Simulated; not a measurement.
# CdPS3: a short molecular-dynamics run

A trajectory of CdPS3, a database structure with 10 atoms that was not relaxed first: 60 steps of 1 fs under a Langevin thermostat and barostat at 300 K and 0 GPa.

Program: an electronic-structure code. Level of theory: DFT PBE, plane waves, PAW, scalar-relativistic, no spin polarisation. These are calculated values, not measurements.

## 1. The starting structure

The cell holds 10 atoms (Cd2P2S6): a = 6.268 Å, b = 6.268 Å, c = 7.477 Å, α = 65.22°, β = 90.00°, γ = 60.00°.

Structure file:

```xyz
10
Lattice="3.1341 5.4285 0.0000 -3.1341 5.4285 0.0000 -3.1341 1.8095 6.5429" Properties=species:S:1:pos:R:3 pbc="T T T"
Cd   -3.1341    5.4285    6.4598
Cd   -0.0003    7.2382    0.0912
P    -3.1338    5.4283    1.1123
P     0.0003    7.2378    5.4116
S     1.1552    5.3637    1.7031
S    -2.0886    3.7471    1.7031
S    -2.2008    7.1747    1.7031
S    -4.3120    7.2861    4.8503
S    -1.0199    8.9082    4.8503
S    -0.9365    5.5197    4.8503
```

## 2. Molecular dynamics

Input file input.yaml:

```yaml
crystal:
  lattice:
    - [3.13415, 5.428505, 0.0]
    - [-3.13415, 5.428505, 0.0]
    - [-3.13415, 1.809498, 6.542911]
  atoms:
    - { symbol: Cd, position: [0.3291, 0.3418, 0.9873] }
    - { symbol: Cd, position: [0.67128, 0.65744, 0.01394] }
    - { symbol: P, position: [0.0567, 0.8866, 0.17] }
    - { symbol: P, position: [0.9424, 0.1152, 0.8271] }
    - { symbol: S, position: [0.7651, 0.1362, 0.2603] }
    - { symbol: S, position: [0.0987, 0.5048, 0.2603] }
    - { symbol: S, position: [0.3965, 0.8384, 0.2603] }
    - { symbol: S, position: [0.2303, 0.8648, 0.7413] }
    - { symbol: S, position: [0.9049, 0.489, 0.7413] }
    - { symbol: S, position: [0.6061, 0.1636, 0.7413] }
kpoints:
  mp_grid: { grid: [3, 3, 2] }
magnetization:
  spin_polarized: false
scf:
  occupations: { method: cold, width: 0.001 }
  eigensolver: { kind: davidson }
hamiltonian:
  pseudopotentials: { kind: paw }
  xc: pbe
basis:
  ecutwfc: 420
md:
  timestep: 1.0
  n_steps: 60
  ensemble: npt_langevin
  temperature: 300.0
  initial_velocities: maxwell_boltzmann
  seed: 984184
  pressure: 0.0
```

On the command line:

```console
$ dft run input.yaml --threads 2 --pin off --max-ram 2560MiB --backend cpu --events-out ev --progress --plain --runs-dir out
```

Output, cut to the lines that bear on the results:

```text
Warning: md: disabling space-group detection — thermal motion breaks the input geometry's symmetry, so no spatial operation reduces the k-mesh or symmetrises the density; time reversal is kept, so that k and −k are solved as one point where they differ and the mesh holds both, and exact [...]
Warning: RAYON_NUM_THREADS=2 ignored (pool sized by the plan → 2); use --threads N
[...]
Pseudopotentials: kind: paw
Pseudopotential: Cd, paw, valence charge 20, recommended cutoff 420 eV (normal), Cd.paw
Pseudopotential: P, paw, valence charge 5, recommended cutoff 420 eV (normal), P.paw
Pseudopotential: S, paw, valence charge 6, recommended cutoff 420 eV (normal), S.paw
Functional definition: PBE
[...]
Crystal: 10 atoms, lattice volume = 222.639 Å³
Basis set: ecut = 420 eV (smoothed over ±3.0 %; plane waves to 437.0 eV, density to 1747.9 eV), 4619 PW (Γ), exchange–correlation on 90×90×108 points (8 copies of the dense FFT grid, shifted against one another)
Bands: 53, of which v1, the nominal top of the filled ones, is band 43 counted from 1 (42 counted from 0)
Symmetry: 1 space group operations
k-points: 10 of 18 (time reversal used)
[...]
SCF iter   1: F=—  HF=-23436.694926 eV  |F-HF|=—  |Δ(HF+E_count)|=         —  Δρ=9.95e-4  dr2=1.15e-3  ethr=1.77e-3  ⟨swp⟩=15.6  Hψ=2453  notcnv=2
[...]
md step     0: t =     0.00 fs  T =   270.0 K  F+E_penalty+E_count = -23436.69525907 eV  E_kin = 0.349002 eV  conserved = -23436.48600138 eV  P_inst = 0.9893 GPa  V = 222.6389 Å³  selection 1  (7 SCF iters)
[...]
md step     4: t =     4.00 fs  T =   243.0 K  F+E_penalty+E_count = -23436.68203586 eV  E_kin = 0.314040 eV  conserved = -23436.48596273 eV  P_inst = 0.9343 GPa  V = 222.8546 Å³  selection 1  (7 SCF iters)
[...]
md step     8: t =     8.00 fs  T =   200.2 K  F+E_penalty+E_count = -23436.64924573 eV  E_kin = 0.258780 eV  conserved = -23436.48587278 eV  P_inst = 0.7345 GPa  V = 223.4750 Å³  selection 1  (4 SCF iters)
[...]
md step    12: t =    12.00 fs  T =   182.5 K  F+E_penalty+E_count = -23436.61271048 eV  E_kin = 0.235956 eV  conserved = -23436.48585942 eV  P_inst = 0.5371 GPa  V = 224.2360 Å³  selection 1  (4 SCF iters)
[...]
md step    15: t =    15.00 fs  T =   170.0 K  F+E_penalty+E_count = -23436.59198317 eV  E_kin = 0.219703 eV  conserved = -23436.48585374 eV  P_inst = 0.1551 GPa  V = 225.3584 Å³  selection 1  (4 SCF iters)
md step    16: t =    16.00 fs  T =   176.5 K  F+E_penalty+E_count = -23436.58805165 eV  E_kin = 0.228204 eV  conserved = -23436.48586698 eV  P_inst = 0.0337 GPa  V = 225.7181 Å³  selection 1  (4 SCF iters)
```

## 3. The output, continued

Output, continued, cut to the lines that bear on the results:

```text
md step    17: t =    17.00 fs  T =   175.9 K  F+E_penalty+E_count = -23436.58610820 eV  E_kin = 0.227318 eV  conserved = -23436.48587465 eV  P_inst = -0.0807 GPa  V = 226.0604 Å³  selection 1  (4 SCF iters)
[...]
md step    28: t =    28.00 fs  T =   135.4 K  F+E_penalty+E_count = -23436.56580043 eV  E_kin = 0.174968 eV  conserved = -23436.48594513 eV  P_inst = -0.9555 GPa  V = 229.0080 Å³  selection 1  (4 SCF iters)
[...]
md step    39: t =    39.00 fs  T =    81.9 K  F+E_penalty+E_count = -23436.52488572 eV  E_kin = 0.105882 eV  conserved = -23436.48590555 eV  P_inst = -0.1080 GPa  V = 227.5477 Å³  selection 1  (4 SCF iters)
[...]
md step    50: t =    50.00 fs  T =   109.7 K  F+E_penalty+E_count = -23436.53136187 eV  E_kin = 0.141765 eV  conserved = -23436.48586049 eV  P_inst = 0.1327 GPa  V = 227.7751 Å³  selection 1  (6 SCF iters)
[...]
  atom   4  P     -0.23199809     0.89191016     0.28241758
  atom   5  S     -0.33821606    -0.36582936     0.33626956
  atom   6  S     -0.56899280     0.02016785    -0.19952157
  atom   7  S      0.37696365     0.31398126    -0.03602566
  atom   8  S      0.14083659     0.05241033    -0.09151188
[...]
--- Stress (GPa, compression-positive) ---
       -0.091930       1.162669      -0.473125
        1.162669      -0.451142       0.015855
       -0.473126       0.015855       0.654756
  P = ⅓ Tr σ = 0.0372 GPa (0.372 kbar)
--- MD trajectory: 60 steps, t = 0.0 → 60.0 fs ---
  final state: T = 182.2 K   F+E_penalty+E_count = -23436.61427266 eV   E_kin = 0.235551 eV
  conserved energy: peak-to-peak 1.893e-4 eV (1.893e-5 eV/atom) over 60.0 fs
  cell: V = 229.8869 Å³ at the end; means of 61 rows, the approach among them: V = 226.8894 Å³, P_inst = -0.0018 GPa
  mean static stress (GPa): xx -0.7871  yy -0.1418  zz 0.6522  yz -0.2017  xz 0.1598  xy 0.3876
  the result is of one more SCF, on plane waves selected at the last cell: its energy does not rank with the rows'
```

Wall time 3 min (2 threads of an x86-64 CPU, shared host); peak memory 0.62 GiB.

## 4. Frames and traces

The trajectory, every 3 steps (energies from step 0); msd is the mean square displacement from the start, the centre of mass held:

```
time (fs)  T (K)  potential energy change (meV/atom)  conserved energy change (meV/atom)  volume (Å³/atom)  pressure (GPa)  msd S (Å²)  msd P (Å²)  msd Cd (Å²)
      0.0    270                                 0.0                                0.00             22.26             1.0       0.000       0.000        0.000
      3.0    267                                 0.8                                0.00             22.27             1.0       0.000       0.000        0.000
      6.0    222                                 2.7                                0.01             22.32             0.8       0.001       0.000        0.000
      9.0    200                                 5.5                                0.01             22.36             0.7       0.001       0.001        0.001
     12.0    183                                 8.3                                0.01             22.42             0.5       0.002       0.001        0.001
     15.0    170                                10.3                                0.01             22.54             0.2       0.004       0.001        0.002
     18.0    171                                11.0                                0.01             22.64            -0.2       0.005       0.001        0.002
     21.0    163                                11.3                                0.01             22.74            -0.5       0.006       0.001        0.003
     24.0    140                                11.8                                0.00             22.83            -0.8       0.007       0.002        0.004
     27.0    132                                12.6                                0.00             22.89            -0.9       0.007       0.002        0.004
     30.0    115                                13.5                                0.01             22.92            -1.0       0.008       0.003        0.004
     33.0    123                                14.5                                0.00             22.89            -0.7       0.008       0.004        0.005
     36.0     93                                15.6                                0.01             22.82            -0.4       0.009       0.005        0.005
     39.0     82                                17.0                                0.01             22.75            -0.1       0.009       0.006        0.005
     42.0     79                                18.3                                0.02             22.73             0.0       0.009       0.007        0.005
     45.0     72                                18.7                                0.02             22.71             0.1       0.009       0.008        0.005
     48.0    102                                17.7                                0.02             22.73             0.2       0.009       0.009        0.006
     51.0    114                                15.6                                0.01             22.80             0.1       0.009       0.008        0.006
     54.0    141                                12.8                                0.01             22.87             0.1       0.009       0.007        0.006
     57.0    150                                10.3                                0.01             22.94             0.1       0.009       0.006        0.006
     60.0    182                                 8.1                                0.01             22.99             0.1       0.009       0.006        0.007
```

time (fs), T (K) and a bar:
```
      0.0        270 ##############################
      3.0        267 ##############################
      5.0        220 #######################
      8.0        200 ####################
     10.0        203 ####################
     13.0        187 ##################
     16.0        177 ################
     18.0        171 ################
     21.0        163 ##############
     23.0        143 ###########
     26.0        126 #########
     29.0        121 ########
     31.0        112 #######
     34.0        100 #####
     37.0         78 ##
     39.0         82 ###
     42.0         79 ##
     44.0         64 
     47.0        102 ######
     50.0        110 #######
     52.0        128 #########
     55.0        162 ##############
     57.0        150 #############
     60.0        182 #################
```

## 5. Frames from the trajectory

Positions (Å) and forces (eV/Å):

```xyz
10
Lattice="3.138 5.435 0.000 -3.138 5.435 0.000 -3.138 1.812 6.551" Properties=species:S:1:pos:R:3:forces:R:3 pbc="T T T" time_fs=8.0 T=200 dE=0.0460
Cd   -3.126    5.438    6.496   -0.038    0.066   -0.235
Cd    0.000    7.253    0.078   -0.067    0.011    0.051
P    -3.149    5.429    1.125    0.213    0.084   -0.032
P    -0.018    7.257    5.401    0.705   -0.943    0.396
S     1.155    5.377    1.701    0.255    0.032   -0.016
S    -2.064    3.767    1.712   -0.408    0.306   -0.142
S    -2.240    7.206    1.682    0.012   -0.452   -0.036
S    -4.309    7.293    4.837   -0.219   -0.051    0.189
S    -1.021    8.875    4.850   -0.466    0.835   -0.300
S    -0.931    5.499    4.842    0.013    0.113    0.127
10
Lattice="3.147 5.451 0.000 -3.147 5.451 0.000 -3.147 1.817 6.569" Properties=species:S:1:pos:R:3:forces:R:3 pbc="T T T" time_fs=15.0 T=170 dE=0.1033
Cd   -3.125    5.461    6.532   -0.080    0.124   -0.385
Cd    0.000    7.277    0.070   -0.085    0.012    0.036
P    -3.160    5.437    1.131    0.131    0.135   -0.262
P    -0.026    7.272    5.404    1.014   -1.232    0.470
S     1.150    5.411    1.696    0.334   -0.057   -0.007
S    -2.053    3.791    1.723   -0.543    0.318   -0.161
S    -2.283    7.236    1.666    0.190   -0.484    0.053
S    -4.312    7.315    4.831   -0.497   -0.124    0.384
S    -1.023    8.880    4.859   -0.562    0.994   -0.356
S    -0.936    5.490    4.851    0.098    0.313    0.227
10
Lattice="3.157 5.469 0.000 -3.157 5.469 0.000 -3.157 1.823 6.592" Properties=species:S:1:pos:R:3:forces:R:3 pbc="T T T" time_fs=22.0 T=154 dE=0.1137
Cd   -3.127    5.496    6.571   -0.105    0.112   -0.457
Cd    0.003    7.305    0.065   -0.045   -0.004    0.016
P    -3.160    5.449    1.135   -0.181    0.121   -0.392
P    -0.021    7.275    5.417    0.685   -0.703    0.325
S     1.147    5.453    1.694    0.525   -0.172   -0.065
S    -2.045    3.819    1.736   -0.617    0.266   -0.162
S    -2.318    7.253    1.654    0.385   -0.334    0.141
S    -4.328    7.333    4.832   -0.595   -0.148    0.464
S    -1.037    8.915    4.872   -0.201    0.404   -0.127
S    -0.946    5.485    4.876    0.150    0.458    0.257
10
Lattice="3.165 5.481 0.000 -3.165 5.481 0.000 -3.165 1.827 6.607" Properties=species:S:1:pos:R:3:forces:R:3 pbc="T T T" time_fs=30.0 T=115 dE=0.1355
Cd   -3.132    5.520    6.596   -0.096    0.045   -0.481
Cd    0.006    7.329    0.059    0.005   -0.070    0.011
P    -3.152    5.444    1.133   -0.705    0.427   -0.534
P    -0.013    7.265    5.430    0.246    0.083    0.134
S     1.139    5.481    1.680    0.718   -0.270   -0.095
S    -2.052    3.845    1.734   -0.447   -0.088    0.008
S    -2.336    7.245    1.647    0.501   -0.117    0.184
S    -4.344    7.348    4.838   -0.599   -0.172    0.444
S    -1.058    8.957    4.877    0.260   -0.334    0.164
S    -0.949    5.480    4.904    0.117    0.496    0.165
10
Lattice="3.158 5.470 0.000 -3.158 5.470 0.000 -3.158 1.823 6.592" Properties=species:S:1:pos:R:3:forces:R:3 pbc="T T T" time_fs=38.0 T=81 dE=0.1649
Cd   -3.125    5.515    6.585   -0.126   -0.054   -0.469
Cd    0.012    7.316    0.054    0.022   -0.104    0.041
P    -3.146    5.421    1.115   -0.781    0.705   -0.455
P    -0.009    7.214    5.427   -0.027    1.013   -0.050
S     1.143    5.481    1.656    0.562   -0.357    0.034
S    -2.053    3.851    1.722   -0.283   -0.421    0.185
S    -2.336    7.215    1.643    0.570    0.022    0.160
S    -4.345    7.325    4.835   -0.447   -0.156    0.313
S    -1.080    8.960    4.865    0.598   -0.814    0.322
S    -0.945    5.469    4.909   -0.088    0.166   -0.081
10
Lattice="3.155 5.465 0.000 -3.155 5.465 0.000 -3.155 1.822 6.587" Properties=species:S:1:pos:R:3:forces:R:3 pbc="T T T" time_fs=45.0 T=72 dE=0.1875
Cd   -3.124    5.521    6.576   -0.147   -0.149   -0.402
Cd    0.018    7.311    0.051    0.019   -0.089    0.052
P    -3.154    5.414    1.103   -0.491    0.803   -0.323
P    -0.010    7.187    5.422   -0.145    1.530   -0.046
S     1.151    5.487    1.652    0.364   -0.403    0.105
S    -2.053    3.849    1.718   -0.300   -0.438    0.184
S    -2.324    7.204    1.642    0.508   -0.012    0.060
S    -4.351    7.305    4.845   -0.288   -0.105    0.175
S    -1.092    8.961    4.851    0.728   -0.995    0.415
S    -0.948    5.471    4.908   -0.247   -0.143   -0.221
10
Lattice="3.160 5.474 0.000 -3.160 5.474 0.000 -3.160 1.825 6.597" Properties=species:S:1:pos:R:3:forces:R:3 pbc="T T T" time_fs=52.0 T=128 dE=0.1471
Cd   -3.132    5.541    6.583   -0.150   -0.215   -0.293
Cd    0.025    7.317    0.047    0.007   -0.011    0.036
P    -3.172    5.437    1.100   -0.036    0.474   -0.278
P    -0.016    7.198    5.428   -0.242    1.478    0.074
S     1.166    5.511    1.651    0.123   -0.419    0.187
S    -2.058    3.857    1.726   -0.449   -0.243    0.011
S    -2.305    7.206    1.644    0.433    0.101   -0.008
S    -4.374    7.295    4.868   -0.082   -0.025    0.049
S    -1.089    8.964    4.852    0.679   -0.923    0.412
S    -0.955    5.484    4.916   -0.283   -0.216   -0.190
10
Lattice="3.168 5.487 0.000 -3.168 5.487 0.000 -3.168 1.829 6.613" Properties=species:S:1:pos:R:3:forces:R:3 pbc="T T T" time_fs=60.0 T=182 dE=0.0810
Cd   -3.142    5.565    6.595   -0.135   -0.259   -0.159
Cd    0.031    7.329    0.041   -0.016    0.078    0.023
P    -3.187    5.473    1.105    0.552   -0.075   -0.370
P    -0.028    7.234    5.441   -0.232    0.892    0.282
S     1.198    5.530    1.651   -0.338   -0.366    0.336
S    -2.070    3.855    1.732   -0.569    0.020   -0.200
S    -2.277    7.205    1.652    0.377    0.314   -0.036
S    -4.403    7.290    4.903    0.141    0.052   -0.092
S    -1.070    8.956    4.861    0.427   -0.551    0.292
S    -0.967    5.501    4.932   -0.208   -0.105   -0.077
```

## 6. Summary of results

| quantity | value |
| --- | --- |
| length | 60 steps of 1 fs |
| temperature, first and last step | 270 and 182 K |
| temperature, second half | mean 111 K, from 64 to 182 K |
| potential energy, second half | +15 meV/atom from the start |
| largest change of the conserved energy | 0.02 meV/atom |
| volume, first and last step | 22.26 and 22.99 Å³/atom |
| mean square displacement, second half | S 0.009, P 0.007, Cd 0.006 Å² |

In words: Against a set 300 K the second half averages 111 K with a spread of 32 K (in equilibrium 10 atoms would scatter by about 77 K, over a far longer run); 15 meV/atom has gone into potential energy, and a thermostat that acts over some 100 fs has not made it up in 60 fs. The conserved energy strays from its start by at most 0.02 meV/atom, under 0.1 % of the mean kinetic energy, which is good for a step of 1 fs. No atom gets farther than 0.14 Å from its start, with the drift of the whole removed, against a typical distance of 2.1 Å between sites at the start. The volume changes by +3.3 % from first to last step, and is still moving at the end, so it is no equilibrium value. Settings off the usual here: scf.occupations.method, scf.occupations.width, scf.eigensolver.kind. 60 fs on 10 atoms is far too short and small for converged averages. The k-mesh is coarse.
